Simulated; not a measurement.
What moves the field gradients of Li6WO6?

Cell of run 1: a Materials Project structure (computed, not necessarily an observed phase), atoms as given.

```cif
data_Li6WO6
_symmetry_space_group_name_H-M 'R-3:H'
_symmetry_Int_Tables_number 148
_cell_length_a 5.6775
_cell_length_b 5.6775
_cell_length_c 13.5450
_cell_angle_alpha 90.000
_cell_angle_beta 90.000
_cell_angle_gamma 120.000
loop_
_atom_site_label
_atom_site_type_symbol
_atom_site_symmetry_multiplicity
_atom_site_Wyckoff_symbol
_atom_site_fract_x
_atom_site_fract_y
_atom_site_fract_z
Li Li 18 f 0.3541 0.0722 0.5611
W W 3 a 0.0000 0.0000 0.0000
O O 18 f 0.3806 0.0645 0.4157
```

One atom of each set is listed; the run and its k-mesh use a cell of 13 atoms with edges of 5.58, 5.58, 5.58 Å.

Relaxed positions (PBE, cell held):

Li (0.3529, 0.0713, 0.5616)
W (0.0000, 0.0000, 0.0000)
O (0.3797, 0.0632, 0.4155)

All runs are DFT with the program (plane waves and PAW, scalar-relativistic unless spin–orbit coupling is named, Γ-centred meshes, Fermi–Dirac smearing where given) in this cell.

Run 1: PBE, gradients read without the response of the cores, atoms as given; 420 eV, 5×5×5 k-points, smearing 0.02 eV.
Run 2: PBE, gradients read without the response of the cores, atoms relaxed; 420 eV, 5×5×5 k-points, smearing 0.02 eV.
Run 3: r2SCAN, gradients read without the response of the cores, at the relaxed atoms; 500 eV, 5×5×5 k-points, smearing 0.02 eV.
Run 4: PBE with spin–orbit coupling, gradients read without the response of the cores, at the relaxed atoms; 420 eV, 5×5×5 k-points, smearing 0.02 eV.

(1) What does each run give, and what moves the gradients most?

## Answers

(1) 

```json
{"run": "1", "Li V_zz (η)": "-0.19 (0.55)", "W V_zz (η)": "0.64 (0.00)", "O V_zz (η)": "-1.19 (0.55)"}
{"run": "2", "Li V_zz (η)": "-0.19 (0.52)", "W V_zz (η)": "1.55 (0.00)", "O V_zz (η)": "-1.17 (0.65)"}
{"run": "3", "Li V_zz (η)": "-0.19 (0.48)", "W V_zz (η)": "1.35 (0.00)", "O V_zz (η)": "-1.27 (0.83)"}
{"run": "4", "Li V_zz (η)": "-0.19 (0.52)", "W V_zz (η)": "1.60 (0.00)", "O V_zz (η)": "-1.20 (0.70)"}
```

V_zz in 10²¹ V/m². Against run 1, the gradient tensors on these sites move by at most 0.92 in run 2 (W), 0.72 in run 3 (W), 0.97 in run 4 (W). Taken one at a time, the positions of the atoms (as given or relaxed) move the tensors on these sites by up to 0.92 (largest principal value of the change, on W), the functional (r2SCAN with its higher cutoff) by 0.21 (O), spin–orbit coupling by 0.06 (O).

In run 3 the atoms aren't at the calculated equilibrium (largest force 0.38 eV/Å).

Time and hardware: 4 timed runs behind this (inputs of 13 atoms) needed 6.6 to 58 s of wall time each, on one thread of Intel Xeon Platinum 8488C (Sapphire Rapids). Launch command: `dft run input.yaml --threads 1 --pin off --max-ram 3072MiB --backend cpu --events-out ev --progress --plain --runs-dir out`. The hosts were shared, and the program was a development build.
